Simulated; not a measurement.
## Calculated quadrupolar parameters for SO₃

The cell is an entry of the Crystallography Open Database (COD), its atoms then relaxed with PBE in this cell.

```cif
data_structure
_symmetry_space_group_name_H-M 'P 1'
_symmetry_Int_Tables_number 1
_cell_length_a 10.8200
_cell_length_b 12.3840
_cell_length_c 5.1910
_cell_angle_alpha 90.000
_cell_angle_beta 90.000
_cell_angle_gamma 90.000
_cell_volume 695.57
loop_
_atom_site_label
_atom_site_type_symbol
_atom_site_fract_x
_atom_site_fract_y
_atom_site_fract_z
_atom_site_occupancy
S1 S 0.12453 0.08516 0.19876 1
S2 S 0.62453 0.41484 0.19876 1
S3 S 0.87547 0.91484 0.69876 1
S4 S 0.37547 0.58516 0.69876 1
S5 S 0.30350 0.92391 0.04840 1
S6 S 0.80350 0.57609 0.04840 1
S7 S 0.69650 0.07609 0.54840 1
S8 S 0.19650 0.42391 0.54840 1
S9 S 0.36059 0.14966 0.99108 1
S10 S 0.86059 0.35034 0.99108 1
S11 S 0.63941 0.85034 0.49108 1
S12 S 0.13941 0.64966 0.49108 1
O13 O 0.00079 0.10402 0.11933 1
O14 O 0.50079 0.39598 0.11933 1
O15 O 0.99921 0.89598 0.61933 1
O16 O 0.49921 0.60402 0.61933 1
O17 O 0.16697 0.08935 0.45787 1
O18 O 0.66697 0.41065 0.45787 1
O19 O 0.83303 0.91065 0.95787 1
O20 O 0.33303 0.58935 0.95787 1
O21 O 0.15985 0.96739 0.06756 1
O22 O 0.65985 0.53261 0.06756 1
O23 O 0.84015 0.03261 0.56756 1
O24 O 0.34015 0.46739 0.56756 1
O25 O 0.29829 0.83641 0.87252 1
O26 O 0.79829 0.66359 0.87252 1
O27 O 0.70171 0.16359 0.37252 1
O28 O 0.20171 0.33641 0.37252 1
O29 O 0.35708 0.91946 0.29873 1
O30 O 0.85708 0.58054 0.29873 1
O31 O 0.64292 0.08054 0.79873 1
O32 O 0.14292 0.41946 0.79873 1
O33 O 0.36338 0.02428 0.88013 1
O34 O 0.86338 0.47572 0.88013 1
O35 O 0.63662 0.97572 0.38013 1
O36 O 0.13662 0.52428 0.38013 1
O37 O 0.41580 0.15352 0.23946 1
O38 O 0.91580 0.34648 0.23946 1
O39 O 0.58420 0.84648 0.73946 1
O40 O 0.08420 0.65352 0.73946 1
O41 O 0.39354 0.21561 0.77844 1
O42 O 0.89354 0.28439 0.77844 1
O43 O 0.60646 0.78439 0.27844 1
O44 O 0.10646 0.71561 0.27844 1
O45 O 0.20855 0.16330 0.01202 1
O46 O 0.70855 0.33670 0.01202 1
O47 O 0.79145 0.83670 0.51202 1
O48 O 0.29145 0.66330 0.51202 1
```

Atom numbers follow the list; atoms alike are taken as one site, whose name carries the number of the first.

All values are calculated (DFT, r2SCAN, plane waves and PAW, scalar-relativistic, 500 eV cutoff, Γ-centred 2×2×5 k-points, Fermi–Dirac smearing 0.02 eV), not measured.

V_zz is the principal component of the electric field gradient with the largest magnitude, η = (V_xx − V_yy)/V_zz and C_Q = eQV_zz/h. ν_Q = 3|C_Q|/[2I(2I − 1)].

S-33: I = 3/2, Q = -69.40 mb; O-17: I = 5/2, Q = -25.58 mb. Q values from Pyykkö, Mol. Phys. 116, 1328 (2018).

**Question.** Which values are expected at the nuclei?

**Answer.** 

```tsv
site	atoms (order as listed)	first shell	C_Q (MHz)	η	ν_Q (MHz)
S1	1, 2, 3, 4	4 O at 1.42–1.65 Å	16.9	0.40	8.43
S5	5, 6, 7, 8	4 O at 1.42–1.65 Å	16.9	0.41	8.46
S9	9, 10, 11, 12	4 O at 1.42–1.66 Å	17.3	0.38	8.66
O13	13, 14, 15, 16	1 S at 1.42 Å	-7.68	0.28	1.15
O17	17, 18, 19, 20	1 S at 1.42 Å	-7.54	0.06	1.13
O21	21, 22, 23, 24	2 S at 1.65 Å, angle 122°	-10.6	0.89	1.60
O25	25, 26, 27, 28	1 S at 1.42 Å	-7.66	0.26	1.15
O29	29, 30, 31, 32	1 S at 1.42 Å	-7.54	0.08	1.13
O33	33, 34, 35, 36	2 S at 1.65–1.66 Å, angle 121°	-10.6	0.91	1.59
O37	37, 38, 39, 40	1 S at 1.42 Å	-7.47	0.10	1.12
O41	41, 42, 43, 44	1 S at 1.42 Å	-7.67	0.31	1.15
O45	45, 46, 47, 48	2 S at 1.64–1.66 Å, angle 122°	-10.7	0.90	1.60
```

At O13, O17, O25, O29, O37 and O41 V_zz points along its bond to S (within 2°) in each case.

At this cell the principal stresses reach 5 GPa in size with r2SCAN, which can matter for small gradients. The largest force is 1.0 eV/Å, so the atoms aren't at the calculated equilibrium and relaxing them would move these values. The database positions were far from equilibrium, so the relaxed structure may not be the compound's real one.

Run time: the run behind this (48 atoms in its input) took 2.4 min on 4 threads of Arm Neoverse V2. Launch command: `dft run input.yaml --threads 4 --pin off --max-ram 8192MiB --backend cpu --events-out ev --progress --plain --runs-dir out`. The host was shared, so the time is rough. The program was a development build.
